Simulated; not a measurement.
ScAg: pressure against volume, fitted

```xyz
2
Lattice="3.4120 0.0000 0.0000 0.0000 3.4120 0.0000 0.0000 0.0000 3.4120" Properties=species:S:1:pos:R:3 pbc="T T T"
Sc    1.7060    1.7060    1.7060
Ag    0.0000    0.0000    0.0000
```

Atoms are numbered in the order listed.

The cell is COD entry 1509537, as deposited and not checked against the literature; nothing was relaxed.

Computed with DFT, PBEsol, all-electron LAPW, scalar-relativistic.

Settings: a Γ-centred 10×10×10 k mesh, Fermi–Dirac smearing of 0.05 eV, basis error target 0.5 meV/atom, no spin polarisation.

The cell is scaled evenly. Fractional coordinates are held (clamped ions).

| V (Å³/atom) | P (GPa) |
| --- | --- |
| 18.669 | 3.68 |
| 19.066 | 1.51 |
| 19.464 | -0.43 |
| 19.662 | -1.32 |
| 19.861 | -2.17 |
| 20.059 | -2.96 |
| 20.258 | -3.72 |
| 20.655 | -5.10 |

Question: Fit a third-order Birch–Murnaghan curve to the pressures.

Answer: P = (3B0/2)(y^(7/2) − y^(5/2))[1 + (3/4)(B0′ − 4)(y − 1)] with y = (V0/V)^(2/3) fits within 0.01 GPa for V0 = 19.371 Å³/atom, B0 = 91.8 GPa and B0′ = 4.48.

Question: Predict the pressure at the withheld volume, 21.052 Å³/atom.

Answer: There y = 0.9460, so the fit gives -6.34 GPa; the run gave -6.32 GPa.

Run times: 9 timed runs behind this (inputs of 2 atoms) took 9.9 to 15 s of wall time each (median 14 s), on one thread of Arm Neoverse V1 or Intel Xeon 6975P-C (Granite Rapids). Launch command: `dft run input.yaml --threads 1 --pin off --max-ram 3072MiB --backend cpu --events-out ev --progress --plain --runs-dir out`. The hosts were shared, so the times are rough. The program was a development build.
